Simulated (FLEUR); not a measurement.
Zn: equation of state with LDA

Zn:

```
Zn
1.0
     2.67000    0.00000    0.00000
    -1.33500    2.31229    0.00000
     0.00000    0.00000    4.96600
Zn
2
Cartesian
  1.3350 0.7708 3.7245
  0.0000 1.5415 1.2415
```

```
Program                  : FLEUR MaX-R8.1 (later development tree)
Task                     : equation of state
Functional               : LDA
Potentials or basis      : all-electron
Basis                    : FLAPW
Kmax                     : 4.32 1/bohr
k mesh                   : 11 × 11 × 6
Occupations              : fermi-dirac, width 0.05 eV
Spin                     : no spin polarisation
Gmax                     : 13.4 1/bohr
Muffin-tin radii         : Zn 2.27 bohr
lmax                     : Zn 9
lnonsphr                 : Zn 9
Local orbitals a species : Zn 6
```

The equilibrium volume is 13.62 Å³/atom (rough: see the caveat). The bulk modulus at fixed shape and positions is 107 GPa (rough).

Energy against volume, from the lowest point:
| volume (Å³/atom) | energy (meV/atom) |
| --- | --- |
| 14.410 | 0.00 |
| 14.716 | 11.40 |
| 15.330 | 42.07 |
| 15.943 | 80.85 |
| 16.249 | 102.61 |

Caveat: the minimum lies near or beyond the end of the volumes run; the cell was scaled at fixed shape and fractional positions, which overstates the stiffness of a crystal with free parameters, most of all of layers and chains.
